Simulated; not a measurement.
The system is SiO2.

```
Si O
1.0
     4.91656    0.00000    0.00000
    -2.45828    4.25786    0.00000
     0.00000    0.00000    5.43163
Si O
3 6
Direct
  0.46880 0.00000 0.66667
  0.53120 0.53120 0.00000
  0.00000 0.46880 0.33333
  0.73144 0.14454 0.45218
  0.85546 0.58690 0.11885
  0.41310 0.26856 0.78551
  0.26856 0.41310 0.21449
  0.58690 0.85546 0.88115
  0.14454 0.73144 0.54782
```

The cell comes from a database or a generator and needn't be the stable form of this composition.

A run of the program on this cell left the log below. Logs are shortened: lines on timing, memory, paths and dates and some standing lists are left out, and cuts for length are marked.

```text
Warning: RAYON_NUM_THREADS=4 ignored (pool sized by the plan → 4); use --threads N
Engine: dft, aarch64-unknown-linux-gnu
Pseudopotentials: kind: paw
Pseudopotential: Si, paw, valence charge 4, recommended cutoff 420 eV (normal), Si.paw
Pseudopotential: O, paw, valence charge 6, recommended cutoff 420 eV (normal), O.paw
Functional definition: RPBE
  parameter kappa = 0.804
  parameter beta = 0.06672455060314922
  exchange = rpbe_x(kappa = kappa, mu = beta*pi^2/3)
  correlation = pbe_c(beta = beta)
Crystal: 9 atoms, lattice volume = 113.706 Å³
Basis set: ecut = 420 eV, 2209 PW (Γ), exchange–correlation on 72×72×80 points (8 copies of the dense FFT grid, shifted against one another)
Bands: 33, of which v1, the nominal top of the filled ones, is band 24 counted from 1 (23 counted from 0)
Symmetry: 6 space group operations
Space group: P3221 (ITA 154), of the structure as read, at distance tolerance 4.8e-5 Å
k-points: 27 of 180 (time reversal used)
Non-local potential: Si, projectors of the file, l = 0: 2, l = 1: 2, l = 2: 2
Non-local potential: O, projectors of the file, l = 0: 2, l = 1: 2, l = 2: 1
PAW form: soft (Blöchl's): semilocal exchange-correlation on the pseudo side does not see the compensation charge
PAW frozen core: Si, regenerated for the run's functional, and the local potential with it (the file was generated under x = pbe(κ = 0.804, μ = 0.2195149727645171), c = pbe(β = 0.06672455060314922))
PAW frozen core: O, regenerated for the run's functional, and the local potential with it (the file was generated under x = pbe(κ = 0.804, μ = 0.2195149727645171), c = pbe(β = 0.06672455060314922))
[... 145 lines left out ...]
  atom   2  Si     0.00438367     0.00759274     0.00000000
  atom   3  Si     0.00438367    -0.00759274    -0.00000000
  atom   4  O     -0.00334899     0.00436562     0.00312041
  atom   5  O     -0.00210625    -0.00508312     0.00312041
  atom   6  O      0.00545523     0.00071749     0.00312041
  atom   7  O     -0.00210625     0.00508312    -0.00312041
  atom   8  O     -0.00334899    -0.00436562    -0.00312041
  atom   9  O      0.00545523    -0.00071749    -0.00312041
  max |Σ_I F_I| component: 2.98e-17 eV/Å
--- Stress (GPa, compression-positive) ---
        0.041459       0.000000       0.000000
        0.000000       0.041459       0.000000
        0.000000       0.000000       0.000826
  P = ⅓ Tr σ = 0.0279 GPa (0.279 kbar)
--- Band table (eV; the first three rows and the last of 27) ---
  k-point 0: bands = ["-17.4302", "-16.0541", "-16.0541", "-15.4912", "-15.4530", "-15.4530", "-6.5081", "-6.5081", "-3.6683", "-3.4728", "-3.3584", "-3.3584", "-0.8780", "-0.8780", "-0.8665", "-0.5925", "0.2434", "0.2522", "0.2522", "0.8743", "0.8743", "1.4275", "1.4275", "1.4679", "7.4991", "10.8824", "10.8824", "11.0302", "11.0302", "11.9363", "12.9123", "13.8142", "14.5015"]
  k-point 1: bands = ["-17.3612", "-16.4627", "-15.6989", "-15.4878", "-15.4593", "-15.4495", "-7.1895", "-5.6619", "-3.7163", "-3.6306", "-3.6239", "-3.0271", "-0.9582", "-0.8045", "-0.7123", "-0.4865", "0.0750", "0.1777", "0.2446", "0.4433", "0.9302", "1.3885", "1.5285", "1.6925", "7.8649", "10.7020", "10.7453", "10.8213", "11.5304", "12.1261", "12.5919", "13.8562", "13.8663"]
  k-point 2: bands = ["-17.1609", "-16.8496", "-15.4867", "-15.4791", "-15.4685", "-15.4479", "-7.5738", "-4.8021", "-4.0861", "-3.7825", "-3.7747", "-2.7768", "-0.8704", "-0.7234", "-0.5958", "-0.2644", "-0.1408", "0.0000", "0.0329", "0.1908", "0.7432", "1.5681", "1.6691", "1.7707", "8.7866", "9.8869", "10.5563", "11.1246", "11.8174", "12.1874", "12.6485", "13.2541", "13.6099"]
  k-point 26: bands = ["-16.9449", "-16.4378", "-16.2469", "-15.5123", "-15.4882", "-15.4756", "-6.2005", "-5.6942", "-4.8193", "-3.4208", "-3.1404", "-3.1373", "-1.2699", "-0.9135", "-0.8637", "-0.1281", "-0.0740", "-0.0514", "0.6883", "0.8243", "0.9303", "1.1019", "1.1555", "1.3645", "9.9436", "11.0877", "11.3732", "11.7237", "11.7853", "11.8464", "12.2141", "12.5758", "13.0952"]
--- Relaxed structure (8 steps of the walk, 8 accepted, 2 SCFs on fresh bases) ---
  F+E_penalty+E_count = -5342.07700784 eV   max|allowed force component| = 8.767e-3 eV/Å   (the final SCF, on the basis selected at the relaxed cell)
  cell:  # Å, volume = 125.5977 Å³
    - [5.097119185749985, 9.67081559321935e-35, 2.3448839000759863e-17]
    - [-2.5485595928749927, 4.4142347009765395, -1.1724419500379933e-17]
    - [2.590538156799553e-17, -5.565061722272743e-33, 5.58215033719474]
  atoms:
    - { symbol: Si, position: [0.48464592334649165, 2.7444019325027974e-19, 0.6666666666666665] }
    - { symbol: Si, position: [0.5153540766535081, 0.5153540766535081, -1.2849468638760848e-18] }
    - { symbol: Si, position: [5.381703208774769e-17, 0.48464592334649176, 0.33333333333333326] }
    - { symbol: O, position: [0.759517975676555, 0.17545206529442034, 0.47356885382943475] }
    - { symbol: O, position: [0.8245479347055795, 0.5840659103821346, 0.14023552049610155] }
    - { symbol: O, position: [0.41593408961786515, 0.24048202432344476, 0.8069021871627678] }
    - { symbol: O, position: [0.2404820243234448, 0.4159340896178651, 0.19309781283723165] }
    - { symbol: O, position: [0.5840659103821348, 0.8245479347055796, 0.8597644795038983] }
    - { symbol: O, position: [0.17545206529442034, 0.7595179756765551, 0.5264311461705651] }
```

Task: What input gives this log?

Result: Relaxation of cell and atoms with RPBE, no spin polarisation. The files as run (others can give the same):

input.yaml
```yaml
crystal:
  lattice:
    - [4.9165578074, 0.0, 0.0]
    - [-2.4582789037, 4.2578639604, 0.0]
    - [0.0, 0.0, 5.4316252501]
  atoms:
    - { symbol: Si, position: [0.46879823, 0.0, 0.6666666667] }
    - { symbol: Si, position: [0.53120177, 0.53120177, 0.0] }
    - { symbol: Si, position: [0.0, 0.46879823, 0.3333333333] }
    - { symbol: O, position: [0.73143979, 0.14453836, 0.4521804] }
    - { symbol: O, position: [0.85546164, 0.58690143, 0.1188470667] }
    - { symbol: O, position: [0.41309857, 0.26856021, 0.7855137333] }
    - { symbol: O, position: [0.26856021, 0.41309857, 0.2144862667] }
    - { symbol: O, position: [0.58690143, 0.85546164, 0.8811529333] }
    - { symbol: O, position: [0.14453836, 0.73143979, 0.5478196] }
hamiltonian:
  xc: rpbe
  pseudopotentials: { kind: paw }
kpoints:
  mp_grid: { grid: [6, 6, 5] }
scf:
  occupations: { method: fermi_dirac, width: 0.05 }
output:
  forces: true
  stress: true
  eigenvalues: true
relax:
  f_tol: 0.01
  max_steps: 40
  cell: { stress_tol: 0.05 }
```

Potentials or basis: built-in PAW.
Run with:
```bash
$ dft run input.yaml --threads 4 --pin off --max-ram 11264MiB --backend cpu --events-out ev --progress --plain --runs-dir out
```

Caveat: odd divisions of the mesh miss points on the zone boundary, where band edges often lie, so the gap on the mesh can be too wide; the plane-wave basis is chosen anew once the cell has moved, so the energies of steps on either side of that aren't comparable; the pressure holds a Pulay correction of +0.5 GPa for the finite cutoff; the PAW data sets come from PBE, with cores solved anew for the run's functional, which leaves a small shift of forces and pressure.

The RPBE cell relaxation behind this (9 atoms in its input) took 36 s of wall time on 4 threads of Arm Neoverse V1, with a peak memory of 0.44 GiB. The host was shared, so the time is rough. The program was a development build.
